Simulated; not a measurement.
SiO₂: ideal shear of a crystal plane

Computed with an electronic-structure code, DFT r2SCAN, scalar-relativistic, plane waves, PAW. The runs took a 500 eV cutoff, a Γ-centred 5×5×2 mesh and Gaussian smearing (0.05 eV). No spin polarisation. Energies are free energies at this smearing, counted from the undisturbed cell; pressure is positive in compression.

The starting cell (relaxed at this level):

```
CELL_PARAMETERS angstrom
-4.92497 0.00000 0.00000
-2.46248 -4.26515 0.00000
0.00000 0.00000 10.83494
ATOMIC_POSITIONS crystal
Si 0.53065 0.00000 0.80377
Si 0.53065 0.00000 0.30377
Si 0.46935 0.53065 0.97043
Si 0.46935 0.53065 0.47043
Si 0.00000 0.46935 0.13710
Si 0.00000 0.46935 0.63710
O 0.85501 0.73160 0.74457
O 0.85501 0.73160 0.24457
O 0.41339 0.85501 0.91123
O 0.41339 0.85501 0.41123
O 0.73160 0.41339 0.07790
O 0.73160 0.41339 0.57790
O 0.14499 0.58661 0.02963
O 0.14499 0.58661 0.52963
O 0.58661 0.26840 0.86297
O 0.58661 0.26840 0.36297
O 0.26840 0.14499 0.69630
O 0.26840 0.14499 0.19630
```

The cut lies on the cell's a–b face, a (0 0 1) plane (indices in the standard cell, whose axes needn't be the Cartesian ones shown) of area 21.01 Å², between layers 0.64 Å apart. Vector c is tilted by f times 1·a − 1·b (length 4.925 Å) with the atoms' Cartesian places fixed: one unrelaxed fault a cell. The traction is dγ/du, the slope of γ against the slip u in Å.

| f | γ (mJ/m²) | traction (GPa) |
| --- | --- | --- |
| 0.0000 | 0 | 0.0 |
| 0.1000 | 1949 | 69.5 |
| 0.2000 | 5096 | 41.9 |
| 0.3000 | 6037 | 8.0 |
| 0.4000 | 6574 | 13.4 |
| 0.5000 | 7019 | 1.8 |
| 0.6000 | 6696 | -12.8 |
| 0.7000 | 6121 | -9.4 |
| 0.8000 | 5116 | -42.9 |
| 0.9000 | 1947 | -69.5 |

**Question.** Read off the first barrier and the stress needed to climb it, and compare with Frenkel's sinusoid.

**Answer.** The first sampled maximum lies at f = 0.500, a slip of 2.46 Å, with γ ≈ 7019 mJ/m², which stands in for the unstable fault energy γ_us, and the steepest sampled slope before it is 69.5 GPa. A sinusoid γ = γ_us sin²(πu/λ) with its maximum there has λ = 4.92 Å and a largest slope πγ_us/λ = 44.8 GPa (1 mJ/m² per Å = 0.01 GPa). The stand-in is too high: the stress and forces give a traction of 10.7 GPa across the line at this point, so it is no saddle, and slip that bends off the line crosses lower.

**Question.** Is there a metastable fault on this line?

**Answer.** Apart from points where γ returns to about zero, no local minimum shows among the samples, so at this sampling the line offers no fault for a dislocation to split on; a fault can still lie off the line.

The cut is rigid; relaxing the faces lowers these energies and usually the stresses.

Cost: 10 runs of about 15 core-minutes in all, on Arm Neoverse V1 (shared hosts).